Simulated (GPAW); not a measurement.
Runs of GPAW 26.7.0 on AlIr. The structure is cubic, space group Pm-3m (No. 221). Conventional cell: a = 2.995 Å, b = 2.995 Å, c = 2.995 Å, α = 90.00°, β = 90.00°, γ = 90.00°. Ir (site symmetry m-3m) has 8 Al at 2.59 Å as nearest neighbours. Al (site symmetry m-3m) has 8 Ir at 2.59 Å as nearest neighbours. The cell comes from a database or a generator and needn't be the stable form of this composition.

| task | level | potentials or basis | band path | band points | pressure (GPa) | V0 of scaled cells (Å³/atom) | B0 (GPa) |
| --- | --- | --- | --- | --- | --- | --- | --- |
| band structure | PBEsol | PAW data sets generated in the run's folder for this functional, pw | GXMGRX,MR | 100 | -0.8 | - | - |
| single point | PBEsol | PAW data sets generated in the run's folder for this functional, pw | - | - | -0.8 | - | - |
| equation of state | LDA | the program's PAW data sets (release 1.2.1) made for this functional, pw | - | - | - | 13.11 | 258 |
| band structure | LDA | the program's PAW data sets (release 1.2.1) made for this functional, pw | GXMGRX,MR | 100 | -5.9 | - | - |
| equation of state | PBEsol | PAW data sets generated in the run's folder for this functional, pw | - | - | - | (b) | (a) |

Alike in all rows: no spin polarisation; cell as given; k mesh 9 × 9 × 9; cutoff (eV) 600; smearing fermi-dirac 0.05 eV.

**Question.** Fill in the values left out.

**Answer.** (a) 246; (b) 13.39.

Wall times with 2 atoms in the input: PBEsol single point, 13 s; LDA band structure, 28 s; PBEsol band structure, 32 s; LDA equation of state, 67 s; PBEsol equation of state, 72 s. They ran on one thread of Arm Neoverse V2. The times give a sense of scale, and aren't a controlled comparison. The hosts were shared, so the times are rough.
